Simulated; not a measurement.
**SnP: from a guess to a relaxed structure**

The task: take a trial cell of SnP to zero force and stress.

Computed with an electronic-structure code (DFT PBE, scalar-relativistic, plane waves, PAW, unless a step's input says otherwise).

## Step 1: The starting structure

The structure is cubic, space group Fm-3m (No. 225). Conventional cell: a = 5.559 Å, b = 5.559 Å, c = 5.559 Å, α = 90.00°, β = 90.00°, γ = 90.00°. Sn (site symmetry m-3m) is surrounded by 6 P at 2.78 Å. Around P (site symmetry m-3m) lie 6 Sn at 2.78 Å.

Structure file:

```xyz
2
Lattice="0.0000 2.7793 2.7793 2.7793 0.0000 2.7793 2.7793 2.7793 0.0000" Properties=species:S:1:pos:R:3 pbc="T T T"
Sn    2.7793    2.7793    2.7793
P     0.0000    0.0000    0.0000
```

The start is a polymorph listed in a database, not an invented cell.

## Step 2: A first look at the guess

Input file input.yaml:

```yaml
crystal:
  lattice:
    - [0.0, 2.77933645, 2.77933645]
    - [2.77933645, 0.0, 2.77933645]
    - [2.77933645, 2.77933645, 0.0]
  atoms:
    - { symbol: Sn, position: [0.5, 0.5, 0.5] }
    - { symbol: P, position: [0.0, 0.0, 0.0] }
basis:
  ecutwfc: 420
kpoints:
  mp_grid: { grid: [6, 6, 6] }
hamiltonian:
  xc: pbe
scf:
  occupations: { method: gaussian, width: 0.1 }
  lower_state_search: "off"
output:
  forces: true
  stress: true
  eigenvalues: true
```

On the command line:

```console
dft run input.yaml --threads 1 --pin off --max-ram 2560MiB --backend cpu --events-out ev --progress --plain --runs-dir out
```

What it wrote, cut to the lines that bear on the results:

```text
Warning: RAYON_NUM_THREADS=1 ignored (pool sized by the plan → 1); use --threads N
[...]
Pseudopotentials: kind: paw
Pseudopotential: Sn, paw, valence charge 14, recommended cutoff 420 eV (normal), Sn.paw
Pseudopotential: P, paw, valence charge 5, recommended cutoff 420 eV (normal), P.paw
Functional definition: PBE
[...]
Crystal: 2 atoms, lattice volume = 42.939 Å³
Basis set: ecut = 420 eV, 869 PW (Γ), exchange–correlation on 54×54×54 points (8 copies of the dense FFT grid, shifted against one another)
Bands: 14, of which v1, the nominal top of the filled ones, is band 10 counted from 1 (9 counted from 0)
Symmetry: 48 space group operations
Space group: Fm-3m (ITA 225), of the structure as read, at distance tolerance 3.5e-5 Å
k-points: 16 of 216
[...]
SCF iter   1: F=—  HF=-6779.893115 eV  |F-HF|=—  |Δ(HF+E_count)|=         —  Δρ=1.79e-3  dr2=2.61e-3  ethr=1.77e-3  ⟨swp⟩=5.8  Hψ=1347  notcnv=0
[...]
SCF iter   6: F=-6779.891636 eV  HF=-6779.891636 eV  |F-HF|=8.34e-9  |Δ(HF+E_count)|=   8.93e-6  Δρ=4.81e-6  dr2=6.87e-9  ethr=5.26e-10  ⟨swp⟩=7.2  Hψ=1445  notcnv=0
[...]
SCF converged after 6 iterations
Free energy (F): -6779.891636 eV
[...]
E sigma→0 (E₀):  -6779.890045 eV
Entropy (-TS):   -0.003182 eV (-1.591 meV/atom)
Fermi energy:    9.975609 eV
[...]
--- Forces (eV/Å), atoms counted from 1 ---
  atom   1  Sn     0.00000000    -0.00000000     0.00000000
  atom   2  P     -0.00000000     0.00000000    -0.00000000
[...]
--- Stress (GPa, compression-positive) ---
        1.072704       0.000000      -0.000000
        0.000000       1.072704      -0.000000
        0.000000      -0.000000       1.072704
  P = ⅓ Tr σ = 1.0727 GPa (10.727 kbar)
--- Band table (eV; the first three rows and the last of 16) ---
  k-point 0: bands = ["-11.2640", "-11.2640", "-11.2576", "-11.2576", "-11.2576", "-2.8893", "8.5078", "8.9780", "8.9780", "8.9780", "16.0301", "16.0301", "16.0301", "16.2971"]
[...]
```

It took 1.5 s on 1 thread of Intel Xeon at 2.70GHz, shared host; peak memory 0.31 GiB.

Read-out: pressure 1.1 GPa, largest force 0.00 eV/Å, gap on this mesh none (metal). The coarse relaxation is skipped.

## Step 3: Full relaxation

Edit input.yaml of step 2 so:

```diff
@@ -11,3 +11,3 @@
 kpoints:
-  mp_grid: { grid: [6, 6, 6] }
+  mp_grid: { grid: [18, 18, 18] }
 hamiltonian:
@@ -16,3 +16,2 @@
   occupations: { method: gaussian, width: 0.1 }
-  lower_state_search: "off"
 output:
@@ -21 +20,6 @@
   eigenvalues: true
+relax:
+  adjacent_minimum: "off"
+  f_tol: 0.01
+  max_steps: 80
+  cell: { stress_tol: 0.05 }
```

On the command line:

```console
dft run input.yaml --threads 1 --pin off --max-ram 2560MiB --backend cpu --events-out ev --progress --plain --runs-dir out
```

What it wrote:

```text
Warning: RAYON_NUM_THREADS=1 ignored (pool sized by the plan → 1); use --threads N
Engine: dft, x86_64-unknown-linux-gnu
[... 4 set-up lines as earlier in the session ...]
  parameter kappa = 0.804
  parameter beta = 0.06672455060314922
  exchange = pbe_x(kappa = kappa, mu = beta*pi^2/3)
  correlation = pbe_c(beta = beta)
Crystal: 2 atoms, lattice volume = 42.939 Å³
Basis set: ecut = 420 eV, 869 PW (Γ), exchange–correlation on 54×54×54 points (8 copies of the dense FFT grid, shifted against one another)
Bands: 14, of which v1, the nominal top of the filled ones, is band 10 counted from 1 (9 counted from 0)
[... 2 set-up lines as earlier in the session ...]
k-points: 195 of 5832
Non-local potential: Sn, projectors of the file, l = 0: 2, l = 1: 2, l = 2: 2, l = 3: 2
Non-local potential: P, projectors of the file, l = 0: 2, l = 1: 2, l = 2: 2
PAW form: soft (Blöchl's): semilocal exchange-correlation on the pseudo side does not see the compensation charge
PAW one-centre angular grid: Sn, 590 points (default); XC on 64 Gauss nodes
PAW one-centre angular grid: P, 110 points (default); XC on 64 Gauss nodes
Initial density: superposition of atomic densities (neutral atoms: chi_scale 0, normalization atom), corrected by the library's trained network
Initial wavefunctions: pseudopotential atomic-orbital guess
Functional: x = pbe(κ = 0.804, μ = 0.2195149727645171), c = pbe(β = 0.06672455060314922)
SCF iter   1: F=—  HF=-6779.925443 eV  |F-HF|=—  |Δ(HF+E_count)|=         —  Δρ=1.09e-3  dr2=6.92e-4  ethr=1.77e-3  ⟨swp⟩=5.8  Hψ=16539  notcnv=0
preconditioner: auto → Kerker (q_TF=auto, 2.382 Å⁻¹)  [metal: Δε(μ)=0.054 eV  Ē_g=18.421 eV  σ=0.100 eV  W_gap=0.28  n_scr=14 (ndim 8)  ℏωp=24.7 eV  f_vac=0.000  D(μ)=0.83/eV (n_scr^D=0)]
SCF iter   2: F=—  HF=-6779.924741 eV  |F-HF|=—  |Δ(HF+E_count)|=   7.02e-4  Δρ=6.33e-4  dr2=2.33e-4  ethr=3.64e-6  ⟨swp⟩=2.7  Hψ=6389  notcnv=0  defer=5
SCF iter   3: F=—  HF=-6779.924728 eV  |F-HF|=—  |Δ(HF+E_count)|=   1.32e-5  Δρ=2.80e-4  dr2=5.13e-5  ethr=1.23e-6  ⟨swp⟩=2.1  Hψ=4539  notcnv=0  defer=5
SCF iter   4: F=—  HF=-6779.924743 eV  |F-HF|=—  |Δ(HF+E_count)|=   1.47e-5  Δρ=1.04e-4  dr2=2.82e-6  ethr=2.70e-7  ⟨swp⟩=2.0  Hψ=3609  notcnv=0  defer=5
SCF iter   5: F=—  HF=-6779.924743 eV  |F-HF|=—  |Δ(HF+E_count)|=   3.77e-7  Δρ=1.48e-5  dr2=1.14e-7  ethr=1.48e-8  ⟨swp⟩=2.0  Hψ=4532  notcnv=0  defer=5
SCF iter   6: F=-6779.924743 eV  HF=-6779.924743 eV  |F-HF|=1.62e-8  |Δ(HF+E_count)|=   1.30e-7  Δρ=7.50e-6  dr2=1.88e-8  ethr=5.26e-10  ⟨swp⟩=7.8  Hψ=13192  notcnv=0
SCF 1 converged in 6 iterations: F = -6779.924743 eV  dr2 = 1.88e-8
relax step   1: F+E_penalty+E_count = -6779.92474347 eV  Δ(F+E_penalty+E_count) = +0.000e0 eV  max|allowed force component| = 1.962e-29 eV/Å  Δτ_max = 0.0000 Å  P = +1.378 GPa  Ω = 42.939 Å³  (6 SCF iters, dr2 threshold 1.00e-7 eV, accepted)
Crystal: 2 atoms, lattice volume = 44.344 Å³
Basis set: ecut = 420 eV, 893 PW (Γ), exchange–correlation on 54×54×54 points (8 copies of the dense FFT grid, shifted against one another)
Initial density: handed on by an earlier stage of this run
Initial wavefunctions: those handed on with the density
iter 1 solved again at ethr=4.73e-6 eV; its pass at ethr=3.10e-3 eV (dr2=8.98e-4 eV) is discarded
SCF iter   1: F=—  HF=-6779.925842 eV  |F-HF|=—  |Δ(HF+E_count)|=         —  Δρ=1.16e-3  dr2=8.95e-4  ethr=4.73e-6  ⟨swp⟩=2.0  Hψ=20082  notcnv=0
preconditioner: auto → Kerker (q_TF=auto, 2.369 Å⁻¹)  [metal: Δε(μ)=0.006 eV  Ē_g=18.277 eV  σ=0.100 eV  W_gap=0.03  n_scr=14 (ndim 8)  ℏωp=24.3 eV  f_vac=0.000  D(μ)=0.84/eV (n_scr^D=0)]
SCF iter   2: F=—  HF=-6779.925715 eV  |F-HF|=—  |Δ(HF+E_count)|=   1.28e-4  Δρ=6.95e-4  dr2=2.95e-4  ethr=4.71e-6  ⟨swp⟩=1.1  Hψ=2741  notcnv=0
SCF iter   3: F=—  HF=-6779.925720 eV  |F-HF|=—  |Δ(HF+E_count)|=   4.76e-6  Δρ=1.74e-4  dr2=1.53e-5  ethr=1.55e-6  ⟨swp⟩=2.1  Hψ=3450  notcnv=0
SCF iter   4: F=—  HF=-6779.925731 eV  |F-HF|=—  |Δ(HF+E_count)|=   1.15e-5  Δρ=4.02e-5  dr2=1.08e-6  ethr=8.03e-8  ⟨swp⟩=2.1  Hψ=3540  notcnv=0
SCF iter   5: F=-6779.925731 eV  HF=-6779.925731 eV  |F-HF|=4.38e-8  |Δ(HF+E_count)|=   3.42e-7  Δρ=1.43e-5  dr2=7.43e-8  ethr=1.05e-9  ⟨swp⟩=7.3  Hψ=14463  notcnv=0
SCF 2 converged in 5 iterations: F = -6779.925731 eV  dr2 = 7.43e-8
relax step   2: F+E_penalty+E_count = -6779.92573145 eV  Δ(F+E_penalty+E_count) = -9.880e-4 eV  max|allowed force component| = 2.748e-29 eV/Å  Δτ_max = 0.0000 Å  P = -0.998 GPa  Ω = 44.344 Å³  energy of the carried Pulay correction = -3.749e-4 eV  (5 SCF iters, dr2 threshold 2.00e-7 eV, accepted)
Crystal: 2 atoms, lattice volume = 43.743 Å³
iter 1 solved again at ethr=6.56e-7 eV; its pass at ethr=3.10e-3 eV (dr2=1.25e-4 eV) is discarded
SCF iter   1: F=—  HF=-6779.927864 eV  |F-HF|=—  |Δ(HF+E_count)|=         —  Δρ=4.87e-4  dr2=1.51e-4  ethr=6.56e-7  ⟨swp⟩=3.0  Hψ=19690  notcnv=0
preconditioner: auto → Kerker (q_TF=auto, 2.374 Å⁻¹)  [metal: Δε(μ)=0.013 eV  Ē_g=18.329 eV  σ=0.100 eV  W_gap=0.08  n_scr=14 (ndim 8)  ℏωp=24.5 eV  f_vac=0.000  D(μ)=0.83/eV (n_scr^D=0)]
SCF iter   2: F=—  HF=-6779.927842 eV  |F-HF|=—  |Δ(HF+E_count)|=   2.19e-5  Δρ=2.90e-4  dr2=4.87e-5  ethr=6.56e-7  ⟨swp⟩=1.0  Hψ=2732  notcnv=0
SCF iter   3: F=—  HF=-6779.927841 eV  |F-HF|=—  |Δ(HF+E_count)|=   7.60e-7  Δρ=6.97e-5  dr2=2.41e-6  ethr=2.57e-7  ⟨swp⟩=2.1  Hψ=3318  notcnv=0
SCF iter   4: F=-6779.927843 eV  HF=-6779.927843 eV  |F-HF|=4.91e-8  |Δ(HF+E_count)|=   1.60e-6  Δρ=1.50e-5  dr2=1.55e-7  ethr=1.05e-9  ⟨swp⟩=5.3  Hψ=14326  notcnv=0
SCF 3 converged in 4 iterations: F = -6779.927843 eV  dr2 = 1.55e-7
relax step   3: F+E_penalty+E_count = -6779.92784308 eV  Δ(F+E_penalty+E_count) = -2.112e-3 eV  max|allowed force component| = 1.863e-28 eV/Å  Δτ_max = 0.0000 Å  P = -0.032 GPa  Ω = 43.743 Å³  energy of the carried Pulay correction = -2.160e-4 eV  (4 SCF iters, dr2 threshold 2.00e-7 eV, accepted)
Initial wavefunctions: pseudopotential atomic-orbital guess (no wavefunctions were taken with the density)
iter 1 solved again at ethr=4.16e-7 eV; its pass at ethr=3.10e-3 eV (dr2=7.90e-5 eV) is discarded
SCF iter   1: F=—  HF=-6779.928062 eV  |F-HF|=—  |Δ(HF+E_count)|=         —  Δρ=2.38e-5  dr2=1.73e-7  ethr=4.16e-7  ⟨swp⟩=3.2  Hψ=23897  notcnv=0
preconditioner: auto → Kerker (q_TF=auto, 2.374 Å⁻¹)  [metal: Δε(μ)=0.012 eV  Ē_g=18.332 eV  σ=0.100 eV  W_gap=0.07  n_scr=14 (ndim 8)  ℏωp=24.5 eV  f_vac=0.000  D(μ)=0.84/eV (n_scr^D=0)]
SCF iter   2: F=—  HF=-6779.928063 eV  |F-HF|=—  |Δ(HF+E_count)|=   1.34e-6  Δρ=1.43e-5  dr2=9.20e-8  ethr=9.08e-10  ⟨swp⟩=2.6  Hψ=4698  notcnv=0
SCF iter   3: F=—  HF=-6779.928064 eV  |F-HF|=—  |Δ(HF+E_count)|=   7.86e-8  Δρ=4.13e-6  dr2=6.89e-9  ethr=4.84e-10  ⟨swp⟩=3.0  Hψ=4900  notcnv=0
SCF iter   4: F=—  HF=-6779.928064 eV  |F-HF|=—  |Δ(HF+E_count)|=   1.30e-9  Δρ=2.21e-6  dr2=1.05e-9  ethr=3.62e-11  ⟨swp⟩=2.9  Hψ=4821  notcnv=0
SCF iter   5: F=—  HF=-6779.928064 eV  |F-HF|=—  |Δ(HF+E_count)|=   1.64e-9  Δρ=3.09e-7  dr2=1.77e-11  ethr=1.00e-12  ⟨swp⟩=7.0  Hψ=16278  notcnv=0
SCF iter   6: F=-6779.928064 eV  HF=-6779.928064 eV  |F-HF|=9.09e-13  |Δ(HF+E_count)|=  1.27e-11  Δρ=4.92e-8  dr2=4.21e-13  ethr=1.00e-12  ⟨swp⟩=6.0  Hψ=10939  notcnv=0
SCF 4 converged in 6 iterations: F = -6779.928064 eV  dr2 = 4.21e-13
relax step   4: F+E_penalty+E_count = -6779.92806351 eV  Δ(F+E_penalty+E_count) = -2.204e-4 eV  max|allowed force component| = 1.712e-28 eV/Å  Δτ_max = 0.0000 Å  P = -0.030 GPa  Ω = 43.743 Å³  stress off target by 3.05e-2 GPa  SCF on the basis re-selected at this cell (its energy is not comparable with the rows above)  (6 SCF iters)
basis re-selected at this cell: Δ(F+E_penalty+E_count) = -2.204e-4 eV, ΔP = +0.002 GPa vs the last step (what re-selecting the basis moved, of the pressure what is left beyond the Pulay correction that the steps carried, after the strain that the cell walked since its last selection, with what the two solves' SCF thresholds leave and, on support functions, any second-order correction that the steps lacked; it is no measure of the basis error at this ecutwfc). This SCF's stress stands 3.05e-2 GPa from its target on what of the cell is left free (relax.cell.stress_tol is 5.00e-2 GPa) and its largest allowed force component is 1.71e-28 eV/Å (relax.f_tol is 1.00e-2 eV/Å): within both
SCF converged after 6 iterations
Free energy (F): -6779.928064 eV
Harris-Foulkes:  -6779.928064 eV  (|F-HF|=9.09e-13)
Internal energy: -6779.923887 eV  (E = F + TS)
E sigma→0 (E₀):  -6779.925975 eV
Entropy (-TS):   -0.004176 eV (-2.088 meV/atom)
Fermi energy:    10.038489 eV
--- Per-component energies (eV) ---
  E_band       = -73.319609
  E_kinetic    = 255.682089
  E_local      = -962.811830  (includes V_loc(G=0)·N_el)
  E_nonlocal   = 1.773448
  E_hartree    = 576.041894
  E_xc         = -443.583563
  E_vxc        = -156.297068  (∫ρ·V_xc dr)
  E_paw        = -4706.316327  (= ΣΔE_a)
  E_vpaw       = -363.750033  (= ΣTr[D̂ρ^β])
  E_aug_tail   = 0.000002  (compensation charges beyond the density's cutoff)
  E_ewald      = -1500.709601
  E_smearing   = -0.004176  (= −TS)
  E_closure    = -0.000000  (closes the sum)
  Σ components = -6779.928064   (vs F -6779.928064, Δ=0.00e0)
--- Forces (eV/Å), atoms counted from 1 ---
  atom   1  Sn     0.00000000    -0.00000000    -0.00000000
  atom   2  P     -0.00000000     0.00000000    -0.00000000
  max |Σ_I F_I| component: 3.31e-28 eV/Å
--- Stress (GPa, compression-positive) ---
       -0.030493      -0.000000      -0.000000
       -0.000000      -0.030493      -0.000000
       -0.000000       0.000000      -0.030493
  P = ⅓ Tr σ = -0.0305 GPa (-0.305 kbar)
--- Band table (eV; the first three rows and the last of 195) ---
  k-point 0: bands = ["-11.5472", "-11.5472", "-11.5421", "-11.5421", "-11.5421", "-3.0057", "8.0940", "8.7425", "8.7425", "8.7425", "15.7738", "15.7738", "15.7738", "15.9206"]
  k-point 1: bands = ["-11.5474", "-11.5474", "-11.5419", "-11.5414", "-11.5414", "-2.9660", "7.5025", "8.7455", "8.7455", "9.2617", "15.3195", "15.4672", "15.4672", "15.9650"]
  k-point 2: bands = ["-11.5486", "-11.5486", "-11.5415", "-11.5390", "-11.5390", "-2.8474", "6.6336", "8.7564", "8.7564", "9.9083", "14.7466", "14.7906", "14.7906", "16.1829"]
  k-point 194: bands = ["-11.5837", "-11.5427", "-11.5353", "-11.5251", "-11.5005", "0.2445", "3.0310", "4.8559", "5.2675", "10.4875", "12.7272", "15.1678", "16.1800", "18.7869"]
--- Relaxed structure (3 steps of the walk, 3 accepted, 1 SCFs on fresh bases) ---
  F+E_penalty+E_count = -6779.92806351 eV   max|allowed force component| = 1.712e-28 eV/Å   (the final SCF, on the basis selected at the relaxed cell)
  cell:  # Å, volume = 43.7428 Å³
    - [5.09537203289559e-34, 2.796569243156958, 2.796569243156958]
    - [2.796569243156958, -2.5476860164477946e-34, 2.796569243156958]
    - [2.796569243156958, 2.796569243156958, -4.0762976263164716e-34]
  atoms:
    - { symbol: Sn, position: [0.49999999999999994, 0.49999999999999994, 0.49999999999999994] }
    - { symbol: P, position: [9.74455246072867e-36, -1.263182726389742e-35, -1.1910008563126239e-35] }
```

It took 35 s on 1 thread of Intel Xeon at 2.70GHz, shared host; peak memory 0.44 GiB.

Relaxation path:

```
step  energy from step 1 (eV/cell)  largest force component (eV/Å)  pressure (GPa)  volume (Å³)
   1                        0.0000                          0.0000            1.38        42.94
   2                       -0.0010                          0.0000           -1.00        44.34
   3                       -0.0031                          0.0000           -0.03        43.74
   4                       -0.0033                          0.0000           -0.03        43.74
```

Step 1 is the start. Step 4 repeats the geometry before it on a plane-wave basis chosen anew for that cell, so its energy need not be comparable with the rows above.

Lengths and angles in the start's conventional setting:

|  | before | after | change |
| --- | --- | --- | --- |
| a (Å) | 5.559 | 5.593 | +0.6 % |
| b (Å) | 5.559 | 5.593 | +0.6 % |
| c (Å) | 5.559 | 5.593 | +0.6 % |
| volume (Å³/atom) | 21.47 | 21.87 | +1.9 % |
| shortest distance (Å) | 2.779 | 2.797 | +0.6 % |
| space group (0.01 Å) | Fm-3m | Fm-3m | same |

Forces and stress were held to the start's 48 operations: a distortion of lower symmetry was not tested.

## Step 4: Outcome

```
                                  quantity                                                                      value
    symmetry at the end (tolerance 0.05 Å)                                                space group Fm-3m (No. 225)
                         conventional cell  a = 5.593 Å, b = 5.593 Å, c = 5.593 Å, α = 90.00°, β = 90.00°, γ = 90.00°
                                    volume                                                              21.87 Å³/atom
energy over the elements, grey Sn, black P                                                              -0.02 eV/atom
                           gap on the mesh                                                               none (metal)
```

In words: The space group Fm-3m (No. 225) is kept, and the volume per atom grows by 1.9 % from the first guess. The formation energy of this structure is too near zero to say whether it is bound against the elements. No finished test with a distortion of lower symmetry is shown, so the end may be a saddle point.
